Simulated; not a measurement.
# Tl: a listed cell, distorted in several ways, part 2 of 2

A set of self-consistent runs on Tl under random distortions, further strains and shifts, swapped elements, distortions that keep the symmetry, other functionals, to map its energy surface near the listed cell.

DFT PBE, scalar-relativistic, plane waves, PAW.

### Step 7. A distortion that keeps the symmetry

Against the listed cell: strain xx, yy, zz, yz, xz, xy = +0.2, +0.2, +0.2, +0.0, +0.0, +0.0 %.

Input file input.yaml:

```yaml
crystal:
  lattice:
    - [0.0, 2.4724084324, 2.4724084324]
    - [2.4724084324, 0.0, 2.4724084324]
    - [2.4724084324, 2.4724084324, 0.0]
  atoms:
    - { symbol: Tl, position: [0.0, 0.0, 0.0] }
basis:
  ecutwfc: 420
kpoints:
  mp_grid: { grid: [14, 14, 14] }
hamiltonian:
  xc: pbe
scf:
  occupations: { method: gaussian, width: 0.1 }
output:
  forces: true
  stress: true
  eigenvalues: true
  populations: true
```

Launch:

```console
$ dft run input.yaml --threads 1 --pin off --max-ram 1331MiB --backend cpu --events-out ev --progress --plain --runs-dir out
```

The program printed (excerpt; [...] marks lines left out):

```text
Warning: RAYON_NUM_THREADS=1 ignored (pool sized by the plan → 1); use --threads N
[...]
Pseudopotentials: kind: paw
Pseudopotential: Tl, paw, valence charge 13, recommended cutoff 420 eV (normal), Tl.paw
Functional definition: PBE
[...]
Crystal: 1 atoms, lattice volume = 30.227 Å³
Basis set: ecut = 420 eV, 609 PW (Γ), exchange–correlation on 48×48×48 points (8 copies of the dense FFT grid, shifted against one another)
Bands: 11, of which v1, the nominal top of the filled ones, is band 7 counted from 1 (6 counted from 0)
Symmetry: 48 space group operations
Space group: Fm-3m (ITA 225), of the structure as read, at distance tolerance 3.1e-5 Å
k-points: 104 of 2744
[...]
SCF iter   1: F=—  HF=-11444.131123 eV  |F-HF|=—  |Δ(HF+E_count)|=         —  Δρ=5.76e-4  dr2=1.11e-4  ethr=1.77e-3  ⟨swp⟩=5.3  Hψ=7206  notcnv=0
[...]
SCF iter   6: F=-11444.130596 eV  HF=-11444.130596 eV  |F-HF|=7.31e-9  |Δ(HF+E_count)|=   3.41e-8  Δρ=9.04e-6  dr2=1.86e-8  ethr=7.69e-10  ⟨swp⟩=5.1  Hψ=3605  notcnv=0
[...]
SCF converged after 6 iterations
Free energy (F): -11444.130596 eV
[...]
E sigma→0 (E₀):  -11444.128936 eV
Entropy (-TS):   -0.003319 eV (-3.319 meV/atom)
Fermi energy:    9.622992 eV
[...]
--- Forces (eV/Å), atoms counted from 1 ---
  atom   1  Tl    -0.00000000    -0.00000000    -0.00000000
[...]
--- Stress (GPa, compression-positive) ---
        0.891846      -0.000000       0.000000
       -0.000000       0.891846       0.000000
       -0.000000       0.000000       0.891846
  P = ⅓ Tr σ = 0.8918 GPa (8.918 kbar)
--- Band table (eV; the first three rows and the last of 104) ---
  k-point 0: bands = ["-1.9055", "-1.9055", "-1.9055", "-1.6662", "-1.6662", "-0.0292", "19.4573", "19.4573", "19.4573", "20.5001", "23.3213"]
[...]
--- Löwdin populations: 1 site ---
  site symbol       q [e]
     0     Tl     12.9829
  spilling = 0.001312 (of n_electrons = 13.000000)
```

Wall time 5.2 s (1 thread of an x86-64 CPU, shared host); peak memory 0.33 GiB.

Site by site:

```tsv
atom	Löwdin electrons
Tl1	12.98
```

### Step 8. A random distortion, cell strained

Against the listed cell: strain xx, yy, zz, yz, xz, xy = -1.3, -2.1, -2.1, -0.1, +0.1, +0.0 %.

input.yaml: that of step 7 with these lines changed.

```diff
@@ -2,5 +2,5 @@
   lattice:
-    - [0.0, 2.4724084324, 2.4724084324]
-    - [2.4724084324, 0.0, 2.4724084324]
-    - [2.4724084324, 2.4724084324, 0.0]
+    - [0.0022936973, 2.4128709551, 2.4122790332]
+    - [2.4361285529, -0.0027623022, 2.4173350327]
+    - [2.4340814897, 2.4158798914, -0.000715239]
   atoms:
```

Launch:

```console
$ dft run input.yaml --threads 1 --pin off --max-ram 1331MiB --backend cpu --events-out ev --progress --plain --runs-dir out
```

The program printed (excerpt; [...] marks lines left out):

```text
Warning: RAYON_NUM_THREADS=1 ignored (pool sized by the plan → 1); use --threads N
[...]
[... 3 set-up lines as earlier in the session ...]
[...]
Crystal: 1 atoms, lattice volume = 28.402 Å³
Basis set: ecut = 420 eV, 537 PW (Γ), exchange–correlation on 48×48×48 points (8 copies of the dense FFT grid, shifted against one another)
Bands: 11, of which v1, the nominal top of the filled ones, is band 7 counted from 1 (6 counted from 0)
[... 1 set-up line as earlier in the session ...]
Space group: P-1 (ITA 2), of the structure as read, at distance tolerance 3.1e-5 Å
k-points: 1376 of 2744
[...]
SCF iter   1: F=—  HF=-11444.108508 eV  |F-HF|=—  |Δ(HF+E_count)|=         —  Δρ=4.98e-4  dr2=7.55e-5  ethr=1.77e-3  ⟨swp⟩=5.3  Hψ=96771  notcnv=0
[...]
SCF iter   6: F=-11444.108021 eV  HF=-11444.108021 eV  |F-HF|=7.15e-9  |Δ(HF+E_count)|=   1.38e-9  Δρ=8.63e-6  dr2=1.76e-8  ethr=3.95e-10  ⟨swp⟩=3.9  Hψ=52085  notcnv=0
[...]
SCF converged after 6 iterations
Free energy (F): -11444.108021 eV
[...]
E sigma→0 (E₀):  -11444.106407 eV
Entropy (-TS):   -0.003228 eV (-3.228 meV/atom)
Fermi energy:    10.483167 eV
[...]
--- Forces (eV/Å), atoms counted from 1 ---
  atom   1  Tl     0.00000000     0.00000000     0.00000000
[...]
--- Stress (GPa, compression-positive) ---
        3.205359      -0.001840      -0.025989
       -0.001840       3.213807       0.030312
       -0.025989       0.030312       3.212566
  P = ⅓ Tr σ = 3.2106 GPa (32.106 kbar)
--- Band table (eV; the first three rows and the last of 1376) ---
  k-point 0: bands = ["-1.1243", "-1.1098", "-1.1051", "-0.8396", "-0.8238", "0.4278", "20.8165", "20.8656", "20.8996", "21.4663", "24.9536"]
[...]
--- Löwdin populations: 1 site ---
  site symbol       q [e]
     0     Tl     12.9813
  spilling = 0.001438 (of n_electrons = 13.000000)
```

It took 60 s on 1 thread of an x86-64 CPU, shared host; peak memory 0.65 GiB.

Per atom:

```tsv
atom	Löwdin electrons
Tl1	12.98
```

### Step 9. Substitution of an element, cell strained: Tl → B, first probe

What differs from the listed cell: B takes all sites of Tl, and lengths are scaled by 0.748 as a first guess of the size; strain xx, yy, zz, yz, xz, xy = +2.6, +2.6, +2.6, +0.0, +0.0, +0.0 %.

Input file input.yaml:

```yaml
crystal:
  lattice:
    - [0.0, 1.8917046811, 1.8917046811]
    - [1.8917046811, 0.0, 1.8917046811]
    - [1.8917046811, 1.8917046811, 0.0]
  atoms:
    - { symbol: B, position: [0.0, 0.0, 0.0] }
basis:
  ecutwfc: 420
kpoints:
  mp_grid: { grid: [8, 8, 8] }
hamiltonian:
  xc: pbe
scf:
  occupations: { method: gaussian, width: 0.1 }
output:
  forces: true
  stress: true
  eigenvalues: true
```

Launch:

```console
$ dft run input.yaml --threads 1 --pin off --max-ram 1331MiB --backend cpu --events-out ev --progress --plain --runs-dir out
```

The program printed (excerpt; [...] marks lines left out):

```text
[...]
SCF converged after 6 iterations
Free energy (F): -152.726220 eV
[...]
E sigma→0 (E₀):  -152.725161 eV
Entropy (-TS):   -0.002118 eV (-2.118 meV/atom)
Fermi energy:    3.897211 eV
[...]
--- Forces (eV/Å), atoms counted from 1 ---
  atom   1  B      0.00000000     0.00000000    -0.00000000
[...]
--- Stress (GPa, compression-positive) ---
      -31.225291      -0.000000       0.000000
        0.000000     -31.225291      -0.000000
        0.000000       0.000000     -31.225291
  P = ⅓ Tr σ = -31.2253 GPa (-312.253 kbar)
--- Band table (eV; the first three rows and the last of 29) ---
  k-point 0: bands = ["-6.9245", "11.5720", "11.5720", "11.5720", "25.2511", "25.2511"]
[...]
```

Run time: 0.98 s. Hardware: 1 thread of an x86-64 CPU, shared host; peak memory 0.26 GiB.

### Step 10. One element swapped, cell strained: Tl → B

input.yaml: that of step 9 with these lines changed.

```diff
@@ -10,3 +10,3 @@
 kpoints:
-  mp_grid: { grid: [8, 8, 8] }
+  mp_grid: { grid: [18, 18, 18] }
 hamiltonian:
```

Launch:

```console
$ dft run input.yaml --threads 1 --pin off --max-ram 1331MiB --backend cpu --events-out ev --progress --plain --runs-dir out
```

The program printed (excerpt; [...] marks lines left out):

```text
Warning: RAYON_NUM_THREADS=1 ignored (pool sized by the plan → 1); use --threads N
[...]
[... 1 set-up line as earlier in the session ...]
Pseudopotential: B, paw, valence charge 3, recommended cutoff 420 eV (normal), B.paw
[... 1 set-up line as earlier in the session ...]
[...]
Crystal: 1 atoms, lattice volume = 13.539 Å³
Basis set: ecut = 420 eV, 259 PW (Γ), exchange–correlation on 36×36×36 points (8 copies of the dense FFT grid, shifted against one another)
Bands: 6, of which v1, the nominal top of the filled ones, is band 2 counted from 1 (1 counted from 0)
[... 1 set-up line as earlier in the session ...]
Space group: Fm-3m (ITA 225), of the structure as read, at distance tolerance 2.4e-5 Å
k-points: 195 of 5832
[...]
SCF iter   1: F=—  HF=-152.752094 eV  |F-HF|=—  |Δ(HF+E_count)|=         —  Δρ=1.08e-3  dr2=1.27e-4  ethr=1.77e-3  ⟨swp⟩=4.4  Hψ=8635  notcnv=0
[...]
SCF iter   6: F=-152.752178 eV  HF=-152.752178 eV  |F-HF|=2.81e-10  |Δ(HF+E_count)|=   1.59e-9  Δρ=2.35e-6  dr2=7.44e-10  ethr=2.08e-10  ⟨swp⟩=2.8  Hψ=4053  notcnv=0
[...]
SCF converged after 6 iterations
Free energy (F): -152.752178 eV
[...]
E sigma→0 (E₀):  -152.750977 eV
Entropy (-TS):   -0.002400 eV (-2.400 meV/atom)
Fermi energy:    3.869062 eV
[...]
--- Forces (eV/Å), atoms counted from 1 ---
  atom   1  B      0.00000000     0.00000000     0.00000000
[...]
--- Stress (GPa, compression-positive) ---
      -31.577972       0.000000       0.000000
        0.000000     -31.577972       0.000000
        0.000000      -0.000000     -31.577972
  P = ⅓ Tr σ = -31.5780 GPa (-315.780 kbar)
--- Band table (eV; the first three rows and the last of 195) ---
  k-point 0: bands = ["-6.9251", "11.5702", "11.5702", "11.5702", "25.2506", "25.2506"]
[...]
```

Run time: 2.6 s. Hardware: 1 thread of an x86-64 CPU, shared host; peak memory 0.29 GiB.

### Step 11. All points side by side

This closing draws on all 2 parts.

| step | case | energy (meV/atom) | pressure (GPa) | largest force (eV/Å) | gap on the mesh (eV) |
| --- | --- | --- | --- | --- | --- |
| 3 | one element swapped, cell strained: Tl → Sc | n/a | -10.6 | 0.00 | 0.00 |
| 4 | a random distortion, cell strained | +0.0 | -1.3 | 0.00 | 0.00 |
| 5 | another functional, on a distorted cell: r2SCAN | n/a | 0.3 | 0.00 | 0.00 |
| 6 | a distortion of lower symmetry | +6.3 | -1.7 | 0.00 | 0.00 |
| 7 | a distortion that keeps the symmetry | -7.8* | 0.9 | 0.00 | 0.00 |
| 8 | a random distortion, cell strained | +14.8* | 3.2 | 0.00 | 0.00 |
| 10 | one element swapped, cell strained: Tl → B | n/a | -31.6 | 0.00 | 0.00 |

Energies are counted from step 4, with the smearing taken to zero; a star marks another k mesh, which can shift energies by itself, so starred rows don't rank against the others. Other atoms or functionals have another zero of energy (n/a). A gap of 0.00 means none on the mesh at this level.

What this shows: With one atom in the cell, moving it shifts the whole crystal, so no force arises from that. The distorted cells of the listed formula and level show no gap on the mesh. The runs treat Tl without spin-orbit coupling.
